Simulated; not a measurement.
Calculated field gradients at the nuclei for KH₄O₂F

The cell is a computed structure from the Materials Project (it need not be an observed phase).

Space group Pmc2_1 (No. 26); a = 4.1265, b = 5.1936, c = 8.8560 Å.

```
site  Wyckoff  site symmetry       x       y       z
   K       2b            m..  0.5000  0.6083  0.5000
  H3       4c              1  0.3101  0.9008  0.1801
  H5       2a            m..  0.0000  0.2259  0.2918
  H6       2a            m..  0.0000  0.1393  0.4627
 O11       2b            m..  0.5000  0.7971  0.2115
 O12       2a            m..  0.0000  0.2921  0.3963
   F       2a            m..  0.0000  0.0924  0.1109
```

One atom of each set is listed.

Method: Kohn–Sham DFT, PBE, plane waves and PAW, scalar-relativistic, 420 eV cutoff, Γ-centred 6×5×3 k-points, Fermi–Dirac smearing 0.02 eV.

V_zz is the principal component of the electric field gradient with the largest magnitude, η = (V_xx − V_yy)/V_zz and C_Q = eQV_zz/h.

⁴¹K: I = 3/2, Q = 73.40 mb; ²H: I = 1, Q = 2.858 mb; ¹⁷O: I = 5/2, Q = -25.58 mb. Nuclear quadrupole moments: year-2017 set (Pyykkö).

Task: Give the quadrupolar parameters of the distinct sites.

Result: 

```json
{"site": "K", "atoms": "2", "first shell": "4 O at 2.74–2.82 Å, 2 F at 2.76 Å", "V_zz (10²¹ V/m²)": "0.40", "η": "0.66", "C_Q (MHz)": "0.712"}
{"site": "H3", "atoms": "4", "first shell": "1 O at 0.99 Å; also 1 F at 1.73 Å", "V_zz (10²¹ V/m²)": "3.25", "η": "0.13", "C_Q (MHz)": "0.225"}
{"site": "H5", "atoms": "2", "first shell": "1 O at 0.99 Å; also 1 F at 1.75 Å", "V_zz (10²¹ V/m²)": "3.37", "η": "0.12", "C_Q (MHz)": "0.233"}
{"site": "H6", "atoms": "2", "first shell": "1 O at 0.99 Å; also 1 F at 1.78 Å", "V_zz (10²¹ V/m²)": "3.37", "η": "0.12", "C_Q (MHz)": "0.233"}
{"site": "O11", "atoms": "2", "first shell": "2 H at 0.99 Å, angle 105°; also 2 K at 2.74–2.82 Å", "V_zz (10²¹ V/m²)": "-13.27", "η": "0.84", "C_Q (MHz)": "8.21"}
{"site": "O12", "atoms": "2", "first shell": "2 H at 0.99 Å, angle 106°; also 2 K at 2.79 Å", "V_zz (10²¹ V/m²)": "-13.55", "η": "0.85", "C_Q (MHz)": "8.38"}
{"site": "F", "atoms": "2", "first shell": "2 K at 2.76 Å; also 4 H at 1.73–1.78 Å", "V_zz (10²¹ V/m²)": "1.22", "η": "0.13", "C_Q (MHz)": "–"}
```

At H3, H5 and H6 V_zz points along its bond to O (within 2°) in each case. At F V_zz stands upright on the plane of its two bonds (within 1°).

F has no stable isotope with a ground-state quadrupole moment in the table, so no C_Q is given.

The lattice is static: at room temperature water may turn and average the couplings of its hydrogen.

Run time: the run behind this (16 atoms in its input) took 9.4 s of wall time on one thread of AMD EPYC 9R45 (Zen 5). Command: `dft run input.yaml --threads 1 --pin off --max-ram 2560MiB --backend cpu --events-out ev --progress --plain --runs-dir out`. The host was shared, so the time is rough. The program was a development build.
